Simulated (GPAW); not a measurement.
# BaTiO3 (P4mm) in GPAW: further runs

One crystal, BaTiO3, is run at these levels: PBE, r2SCAN; tasks: band structure, equation of state.

Program: GPAW 26.7.0. These are calculated values, not measurements. Logs are shortened: lines on timing, memory, paths and dates and some standing lists are left out, and cuts for length are marked. The log counts tension as positive stress, the text compression.

### Step 1. The crystal as given

It takes space group P4mm (No. 99, tetragonal). The conventional cell has a = 4.000 Å, b = 4.000 Å, c = 4.018 Å, α = 90.00°, β = 90.00°, γ = 90.00°. Ba (site symmetry 4mm) has 12 O at 2.79 to 2.88 Å as nearest neighbours. Around Ti (site symmetry 4mm) lie 6 O at 1.89 to 2.13 Å. O (site symmetry 2mm) has 2 Ti at 2.00 Å as nearest neighbours. O (site symmetry 4mm) has 2 Ti at 1.89 to 2.13 Å as nearest neighbours.

### Step 2. Band structure, PBE

Input file run.py:

```python
from ase.dft.bandgap import bandgap
from ase.io import read, write
from ase.units import Bohr, GPa
from gpaw import GPAW, PW
from gpaw.elf import elf_from_dft_calculation

atoms = read('BaTiO3.xyz')

calc = GPAW(mode=PW(800),
            xc='PBE',
            kpts={'size': (7, 7, 7), 'gamma': True},
            occupations={'name': 'fermi-dirac', 'width': 0.05},
            nbands=36,
            convergence={'density': 1e-05, 'energy': 1e-05},
            maxiter=150,
            txt='gpaw.txt')
atoms.calc = calc
energy = atoms.get_potential_energy()
forces = atoms.get_forces()
stress = atoms.get_stress()
calc.write('gs.gpw')
write('result.traj', atoms)
print(f'Energy: {energy:.6f} eV')
print('Forces (eV/A):')
print(forces.round(4))
print('Stress (GPa):', (stress / GPa).round(3))
print('Fermi level:', round(calc.get_fermi_level(), 4), 'eV')
print(f'Gap: {bandgap(calc)[0]:.4f} eV, direct: {bandgap(calc, direct=True)[0]:.4f} eV')

# fields on the real-space grid
write('density.cube', atoms, data=calc.get_pseudo_density() * Bohr**3)
write('potential.cube', atoms, data=calc.get_electrostatic_potential())
write('elf.cube', atoms, data=elf_from_dft_calculation(calc).data)

path = atoms.cell.bandpath('GXMGZRAZ,XR,MA', npoints=60, eps=1e-4)
bs_calc = calc.fixed_density(kpts=path, symmetry='off', nbands=53,
                             convergence={'bands': 'CBM+6.0', 'eigenstates': 1e-6}, txt='bands.txt')
bs = bs_calc.band_structure()
bs.write('bs.json')
print(f'Gap on the path: {bandgap(bs_calc)[0]:.4f} eV')
```

Input file BaTiO3.xyz:

```xyz
5
Lattice="3.9998000000 0.0000000000 0.0000000000 0.0000000000 3.9998000000 0.0000000000 0.0000000000 0.0000000000 4.0180000000" Properties=species:S:1:pos:R:3 pbc="T T T"
Ba     0.0000000000      0.0000000000      0.0000000000
Ti     1.9999000000      1.9999000000      1.9688200000
O      0.0000000000      1.9999000000      2.0773060000
O      1.9999000000      0.0000000000      2.0773060000
O      1.9999000000      1.9999000000      0.0763420000
```

Potentials or basis: GPAW PAW data sets (gpaw-data 1.2.1), pw.

Started as:

```
$ OMP_NUM_THREADS=1 python run.py
```

gpaw.txt:

```text
__  _  _
 | _ |_)|_||  |
 |__||  | ||/\| - 26.7.0

Input parameters:
  mode=PW(ecut=800.0),
  convergence={'density': 1e-05, 'energy': 1e-05},
  kpts=MonkhorstPack(size=(7, 7, 7), gamma=True),
  maxiter=150,
  nbands=36,
  occupations=Occupations(name='fermi-dirac', width=0.05),
  xc=XC(name='PBE')

Diagonalizing LCAO Hamiltonian
Converting LCAO to pw mode
   .---------.
  /|         |
 * |         |
 |O|         |
 | |  OTi    |
 | .---------.
 |/    O    /
 Ba--------*

Atoms  # Å, Bohr magnetons
|   | symbol |        x |        y |        z |    initial magnetic moments |
|---|--------|----------|----------|----------|-----------------------------|
| 0 |     Ba | 0.000000 | 0.000000 | 0.000000 | ( 0.0000,  0.0000,  0.0000) |
| 1 |     Ti | 1.999900 | 1.999900 | 1.968820 | ( 0.0000,  0.0000,  0.0000) |
| 2 |      O | 0.000000 | 1.999900 | 2.077306 | ( 0.0000,  0.0000,  0.0000) |
| 3 |      O | 1.999900 | 0.000000 | 2.077306 | ( 0.0000,  0.0000,  0.0000) |
| 4 |      O | 1.999900 | 1.999900 | 0.076342 | ( 0.0000,  0.0000,  0.0000) |

Unit cell  # Å
| periodic |        x |        y |        z |  lengths |    angles |
|----------|----------|----------|----------|----------|-----------|
|      yes | 3.999800 | 0.000000 | 0.000000 | 3.999800 | 90.000000 |
|      yes | 0.000000 | 3.999800 | 0.000000 | 3.999800 | 90.000000 |
|      yes | 0.000000 | 0.000000 | 4.018000 | 4.018000 | 90.000000 |

Number of symmetries: 8
Symmetry operations  # r_c * U_cc + t_c -> r_c
|   | kind |            matrix            |
|---|------|------------------------------|
| 0 |  E   |  1, 0, 0,  0, 1, 0,  0, 0, 1 |
| 1 |  σ   |  1, 0, 0,  0,-1, 0,  0, 0, 1 |
| 2 |  σ   |  0, 1, 0,  1, 0, 0,  0, 0, 1 |
| 3 |  C4  |  0, 1, 0, -1, 0, 0,  0, 0, 1 |
| 4 |  C4  |  0,-1, 0,  1, 0, 0,  0, 0, 1 |
| 5 |  σ   |  0,-1, 0, -1, 0, 0,  0, 0, 1 |
| 6 |  σ   | -1, 0, 0,  0, 1, 0,  0, 0, 1 |
| 7 |  C2  | -1, 0, 0,  0,-1, 0,  0, 0, 1 |

BZ-sampling:
  Number of BZ points: 343
  Number of IBZ points: 40

  Monkhorst-Pack size: [7, 7, 7]
  Monkhorst-Pack shift: [0, 0, 0]

K-points  # in reciprocal-cell coordinates
|     |                                coordinates |     weight |
|-----|--------------------------------------------|------------|
|   0 | (  0.00000000,   0.00000000,   0.00000000) | 0.00291545 |
|   1 | (  0.00000000,   0.00000000,   0.14285714) | 0.00583090 |
|   2 | (  0.00000000,   0.00000000,   0.28571429) | 0.00583090 |
|   3 | (  0.00000000,   0.00000000,   0.42857143) | 0.00583090 |
|   4 | (  0.14285714,   0.00000000,   0.00000000) | 0.01166181 |
|   5 | (  0.14285714,   0.00000000,   0.14285714) | 0.02332362 |
|   6 | (  0.14285714,   0.00000000,   0.28571429) | 0.02332362 |
|   7 | (  0.14285714,   0.00000000,   0.42857143) | 0.02332362 |
|   8 | (  0.14285714,   0.14285714,   0.00000000) | 0.01166181 |
|   9 | (  0.14285714,   0.14285714,   0.14285714) | 0.02332362 |
| ... |                                            |            |
|  39 | (  0.42857143,   0.42857143,   0.42857143) | 0.02332362 |

Plane wave coefficients: 3322
Cutoff: 800.0 eV

Spin-components: 1 (collinear spins)
Bands:           36
Projectors:      27
Spin-degeneracy: 2
Datatype:        complex128

Parallelization:
  kpt:    1
  domain: 1
  band:   1

Density:
  Valence electrons: 40.0
  Components: 1
  Grid points: [27 27 27]
  Charge: 0.0  # |e|

Potential:
  Grid points: [27 27 27]

species:
  Ba:
    name:    Barium
    Z:       56.0
    valence: 10
    core:    46
    charge:  0.0  # [|e|]
    compensation charges:
      type: gauss
      rc: 0.37  # [Å]
      lmax: 2
    cutoffs:
      filter: 2.06  # [Å]
      core: 2.33  # [Å]
    projectors
    | kind |    occ | energy [eV] | rcut [Å] |
    |------|--------|-------------|----------|
    |   5s |  2.000 |     -33.644 |    1.164 |
    |   6s |  2.000 |      -3.229 |    1.164 |
    |   5p |  6.000 |     -18.744 |    1.164 |
    |    p |        |       0.000 |    1.164 |
    |    d |        |       0.000 |    1.164 |
    |    d |        |      27.211 |    1.164 |

    Using partial waves for Ba as LCAO basis

  Ti:
    name:    Titanium
    Z:       22.0
    valence: 12
    core:    10
    charge:  0.0  # [|e|]
    compensation charges:
      type: gauss
      rc: 0.38  # [Å]
      lmax: 2
    cutoffs:
      filter: 2.23  # [Å]
      core: 1.02  # [Å]
    projectors
    | kind |    occ | energy [eV] | rcut [Å] |
    |------|--------|-------------|----------|
    |   3s |  2.000 |     -62.623 |    1.270 |
    |   4s |  2.000 |      -4.466 |    1.270 |
    |   3p |  6.000 |     -38.862 |    1.058 |
    |   4p |  0.000 |      -1.466 |    1.058 |
    |   3d |  2.000 |      -4.258 |    1.058 |
    |    d |        |      22.953 |    1.058 |

    Using partial waves for Ti as LCAO basis

  O:
    name:    Oxygen
    Z:       8.0
    valence: 6
    core:    2
    charge:  0.0  # [|e|]
    compensation charges:
      type: gauss
      rc: 0.21  # [Å]
      lmax: 2
    cutoffs:
      filter: 1.17  # [Å]
      core: 0.83  # [Å]
    projectors
    | kind |    occ | energy [eV] | rcut [Å] |
    |------|--------|-------------|----------|
    |   2s |  2.000 |     -23.961 |    0.688 |
    |   2p |  4.000 |      -9.029 |    0.598 |
    |    s |        |       3.251 |    0.688 |
    |    p |        |      18.182 |    0.598 |
    |    d |        |       0.000 |    0.619 |

    Using partial waves for O as LCAO basis

Reference energy: -250624.413696  # eV

eigensolver:
  PPCG
  Converge bands: occupied
  niter=2

density mixing:
  MSR1-Mixer
  Pratt-step length: 0.05
  Maximum mixing coefficient: 0.75
  Old densities: 10
  SVD Regularization: 0.005
  Good broyden scale: 1.0
  Trust region scale: 1.0
  Backstep threshold: 4.0
  History deletion threshold: 6.0
  Fourier metric: weight=20.0, sigma=0.015

occupation numbers:
  Fermi-Dirac:
    width: 0.0500  # eV

poisson solver:
  ecut: 6400.0  # eV

xc functional:
  name: PBE with 2 nearest neighbor stencil

convergence criteria:
[... 6 lines left out ...]
|iter     | |      energy | eigst |  dens |
|---------|-|-------------|-------|-------|
|iter:   1| |  -44.838871 | +0.24 |       |
|iter:   2| |  -43.118236 | -1.44 | -0.87 |
|iter:   3| |  -39.744999 | -0.89 | -0.94 |
|iter:   4| |  -39.547161 | -2.13 | -1.45 |
|iter:   5| |  -39.514153 | -2.82 | -1.62 |
|iter:   6| |  -39.520908 | -3.40 | -1.95 |
|iter:   7| |  -39.520894 | -4.45 | -2.70 |
|iter:   8| |  -39.520901c| -5.16 | -2.98 |
|iter:   9| |  -39.520909c| -6.29 | -3.51 |
|iter:  10| |  -39.520910c| -7.45c| -4.00 |
|iter:  11| |  -39.520910c| -8.00c| -4.96 |
|iter:  12| |  -39.520910c| -8.50c| -5.42c|

Converged in 12 steps
Energy contributions relative to reference atoms: (reference = -250624.413696)

Energy contributions:
  Kinetic:          45.867910
  Coulomb:         -48.340548
  Zero:              0.818052
  External:          0.000000
  Xc:              -37.866324
  Entropy:          -0.000000
  Spinorbit:         0.000000
  ----------------------------
  Free energy:     -39.520910
  Extrapolated:    -39.520910

dipole moment: (-35.421375, -35.421375, -33.885591)  # |e|*Ang

Fermi level: 8.586
Eigenvalues  # (at kpt = [0.000, 0.000, 0.000])
| band index |      eig [eV] | occ [0-2] |
|------------|---------------|-----------|
|          0 |       -48.862 |     2.000 |
|        ... |               |           |
|         12 |         5.356 |     2.000 |
|         13 |         5.356 |     2.000 |
|         14 |         6.442 |     2.000 |
|         15 |         6.442 |     2.000 |
|         16 |         6.534 |     2.000 |
|         17 |         7.381 |     2.000 |
[... 8 lines left out ...]
|         26 |        12.761 |     0.000 |
|         27 |        15.014 |     0.000 |
|        ... |               |           |
|         35 |        27.479 |     0.000 |

Gap: 1.907 eV
Transition (v -> c):
  (s=0, k=39, n=19, [0.43, 0.43, 0.43]) -> (s=0, k=0, n=20, [0.00, 0.00, 0.00])
Direct/indirect transitions are different
Direct gap: 2.091 eV
Transition at: (s=0, k=0, n=19, [0.00, 0.00, 0.00])

Forces  # eV/Ang
|        x |       y |        z |
|----------|---------|----------|
|  0.00000 | 0.00000 |  0.06140 |  # Ba   0
|  0.00000 | 0.00000 | -0.09029 |  # Ti   1
| -0.00000 | 0.00000 | -0.11006 |  # O    2
|  0.00000 | 0.00000 | -0.11006 |  # O    3
| -0.00000 | 0.00000 |  0.24969 |  # O    4

Stress tensor  # eV/Ang^3
|         x |         y |         z |
|-----------|-----------|-----------|
| -0.021521 |  0.000000 |  0.000000 |
|  0.000000 | -0.021521 |  0.000000 |
|  0.000000 |  0.000000 | -0.027414 |

# Writing to gs.gpw (mode='')
```

Wall time 2.8 min (1 thread of Arm Neoverse V2, shared host); peak memory 0.55 GiB.

Results:

```
Free energy             : -39.5209 eV
Pressure                : 3.8 GPa
Largest force           : 0.250 eV/Å
Band gap on the k mesh  : 1.91 eV, indirect (least direct gap 2.09 eV)
Band gap along the path : 1.81 eV, indirect (least direct gap 2.09 eV)
```

Forces on the atoms (eV/Å):
```
Ba   0.000  0.000  0.061
Ti   0.000  0.000 -0.090
O    0.000  0.000 -0.110
O    0.000  0.000 -0.110
O    0.000  0.000  0.250
```

Levels at the corners of the path, in eV from the valence-band top:
| point | band 18 | band 19 | band 20 | band 21 | band 22 | band 23 |
| --- | --- | --- | --- | --- | --- | --- |
| Γ | -0.30 | -0.28 | -0.28 | 1.81 | 2.02 | 2.02 |
| X | -1.72 | -0.93 | -0.83 | 2.15 | 3.52 | 3.56 |
| M | -0.97 | -0.97 | -0.08 | 3.57 | 3.57 | 3.97 |
| Γ | -0.30 | -0.28 | -0.28 | 1.81 | 2.02 | 2.02 |
| Z | -1.94 | -0.70 | -0.70 | 1.96 | 3.58 | 3.58 |
| R | -0.90 | -0.88 | -0.16 | 3.55 | 3.59 | 3.95 |
| A | -0.08 | -0.08 | 0.00 | 4.19 | 4.19 | 4.20 |
| Z | -1.94 | -0.70 | -0.70 | 1.96 | 3.58 | 3.58 |
| X | -1.72 | -0.93 | -0.83 | 2.15 | 3.52 | 3.56 |
| R | -0.90 | -0.88 | -0.16 | 3.55 | 3.59 | 3.95 |
| M | -0.97 | -0.97 | -0.08 | 3.57 | 3.57 | 3.97 |
| A | -0.08 | -0.08 | 0.00 | 4.19 | 4.19 | 4.20 |

Caveat: spin-orbit coupling is left out, which moves the levels of the heavy elements; the mesh misses the band edges, which the band path finds closer together. PBE gaps usually lie below the measured ones, often by a third to a half.

### Step 3. Equation of state, r2SCAN

Input file run.py:

```python
from ase import Atoms
from ase.eos import EquationOfState
from ase.io import Trajectory
from ase.units import GPa
from ase.parallel import parprint
from gpaw import GPAW, PW

atoms = Atoms(['Ba', 'Ti', 'O', 'O', 'O'],
              cell=[[3.9998, 0.0, 0.0],
                    [0.0, 3.9998, 0.0],
                    [0.0, 0.0, 4.018]],
              scaled_positions=[[0.0, 0.0, 0.0],
                                [0.5, 0.5, 0.49],
                                [0.0, 0.5, 0.517],
                                [0.5, 0.0, 0.517],
                                [0.5, 0.5, 0.019]],
              pbc=True)

traj = Trajectory('eos.traj', 'w')
volumes, energies = [], []
for x in [0.94, 0.96, 0.98, 1.0, 1.02, 1.04, 1.06]:
    a = atoms.copy()
    a.set_cell(atoms.cell * x**(1 / 3), scale_atoms=True)
    calc = GPAW(mode=PW(800),
                xc='MGGA_X_R2SCAN+MGGA_C_R2SCAN',
                kpts={'size': (5, 5, 5), 'gamma': True},
                occupations={'name': 'fermi-dirac', 'width': 0.05},
                nbands=36,
                convergence={'density': 1e-05, 'energy': 1e-05},
                maxiter=150,
                txt=f'eos-{x:.2f}.txt')
    a.calc = calc
    energies.append(a.get_potential_energy(force_consistent=True))
    volumes.append(a.get_volume())
    p = -a.get_stress()[:3].mean() / GPa
    calc.write(f'eos-{x:.2f}.gpw')
    traj.write(a)
    parprint(f'{x:.2f} {volumes[-1]:10.4f} A^3 {energies[-1]:14.6f} eV {p:9.3f} GPa', flush=True)

v0, e0, B = EquationOfState(volumes, energies, eos='birchmurnaghan').fit()
parprint(f'V0 = {v0:.4f} A^3, E0 = {e0:.6f} eV, B0 = {B / GPa:.2f} GPa')
```

Potentials or basis: GPAW PAW data sets (gpaw-data 1.2.1), pw.

Started as:

```
$ OMP_NUM_THREADS=1 mpirun -n 4 gpaw python run.py
```

Wall time 4.6 min (4 MPI ranks of Arm Neoverse V2, shared host); peak memory 0.79 GiB.

Results (log left out):

* Equilibrium volume: 12.93 Å³/atom (rough: see the caveat)
* Bulk modulus at fixed shape and positions: 177 GPa (rough)

Energy against volume, from the lowest point:
```csv
volume (Å³/atom),energy (meV/atom)
12.085,34.14
12.342,15.74
12.599,4.61
12.856,0.00
13.113,1.26
13.371,7.73
13.628,18.90
```

Caveat: the cell was scaled at fixed shape and fractional positions, which overstates the stiffness of a crystal with free parameters, most of all of layers and chains; the PAW data sets were made with another functional, which shifts forces and pressure a little. The run has no spin-orbit coupling, so splittings on Ba are missing.
